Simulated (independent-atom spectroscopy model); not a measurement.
## CaMg₂Bi₂: electron backscattering and penetration

Material: CaMg₂Bi₂, density 5.691 g/cm³ (from a cell in the Crystallography Open Database). Monte Carlo simulation with 6000 electron tracks, free-atom Dirac elastic cross sections and the Joy-Luo stopping power; no straggling, secondaries or channelling.

Beam tilt 70° from the normal.

| beam (keV) | backscatter coefficient | mean exit energy / beam energy | depth holding 99 % of tracks (nm) | median deposition depth (nm) | radius holding 90 % of exits (nm) |
| --- | --- | --- | --- | --- | --- |
| 5 | 0.64 | 0.81 | 180 | 41 | 110 |
| 25 | 0.67 | 0.85 | 2200 | 540 | 1200 |
| 30 | 0.68 | 0.86 | 2900 | 740 | 1500 |

Run: 1.3 s of CPU time on 1 thread of Intel(R) Xeon(R) Processor @ 2.60GHz (shared host), peak memory 0.87 GiB.
